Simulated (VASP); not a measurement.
The system is ZnIn2Te4.

```xyz
7
Lattice="-3.0610 3.0610 6.1200 3.0610 -3.0610 6.1200 3.0610 3.0610 -6.1200" Properties=species:S:1:pos:R:3 pbc="T T T"
Zn    0.0000    0.0000    0.0000
In    0.0000    0.0000    6.1200
In    0.0000    3.0610    3.0600
Te    1.5305    1.5305    1.5300
Te   -1.5305    1.5305    4.5900
Te    1.5305    1.5305    7.6500
Te    1.5305   -1.5305    4.5900
```

```yaml
Program: VASP 6.6.1
Task: relaxation of cell and atoms
Functional: PBE
Potentials_or_basis: VASP PAW PBE potentials, release 64 (Zn, In_d, Te)
Cutoff: 600 eV
k_mesh: 6 × 6 × 6
Occupations: gaussian, width 0.03 eV
Spin: no spin polarisation
```

At the start: pressure 7.8 GPa; volume 32.77 Å³/atom.

Problem. Where does the relaxation end?

Solution. Over 17 steps the energy falls by 169.9 meV/atom and the volume is 35.15 Å³/atom (+7.3 %); space group I-4 (No. 82, to 0.05 Å).

Step by step:
```
step  energy change (eV)  largest force (eV/Å)  pressure (GPa)  volume (Å³)
   1              0.0000                1.8289            7.81       229.37
   2             -0.8184                0.1547           -2.62       286.61
   3             -0.9920                0.4688           -0.46       266.80
   4             -0.9917                0.4881           -0.35       266.01
   5             -1.0368                0.4145           -0.25       263.36
   6             -1.1170                0.2845            0.14       255.52
   7             -1.1237                0.3297            0.37       252.16
   8             -1.1516                0.2228           -0.43       254.56
   9             -1.1522                0.2149           -0.57       254.99
  10             -1.1788                0.1356           -0.26       250.26
  11             -1.1864                0.0877            0.08       245.76
  12             -1.1865                0.0892            0.06       246.14
  13             -1.1889                0.0399           -0.01       246.39
  14             -1.1893                0.0196           -0.07       246.58
  15             -1.1893                0.0188           -0.07       246.55
  16             -1.1894                0.0104            0.07       245.66
  17             -1.1895                0.0076            0.01       246.04
```

Final structure:
```cif
data_structure
_symmetry_space_group_name_H-M 'P 1'
_symmetry_Int_Tables_number 1
_cell_length_a 7.7049
_cell_length_b 7.7049
_cell_length_c 7.7049
_cell_angle_alpha 132.213
_cell_angle_beta 132.213
_cell_angle_gamma 69.893
_cell_volume 246.04
loop_
_atom_site_label
_atom_site_type_symbol
_atom_site_fract_x
_atom_site_fract_y
_atom_site_fract_z
_atom_site_occupancy
Zn1 Zn 0.00000 0.00000 0.00000 1
In1 In 0.50000 0.50000 0.00000 1
In2 In 0.75000 0.25000 0.50000 1
Te1 Te 0.34583 0.39619 0.47861 1
Te2 Te 0.60381 0.08243 0.94964 1
Te3 Te 0.91757 0.86721 0.52139 1
Te4 Te 0.13279 0.65417 0.05036 1
```

Time and hardware: the PBE cell relaxation behind this (7 atoms in its input) took 21 min (wall time) on 2 MPI ranks of Intel Xeon 6975P-C (Granite Rapids). The command was `mpirun -np 2 vasp_std > vasp.out`. The host was shared, so the time is rough.
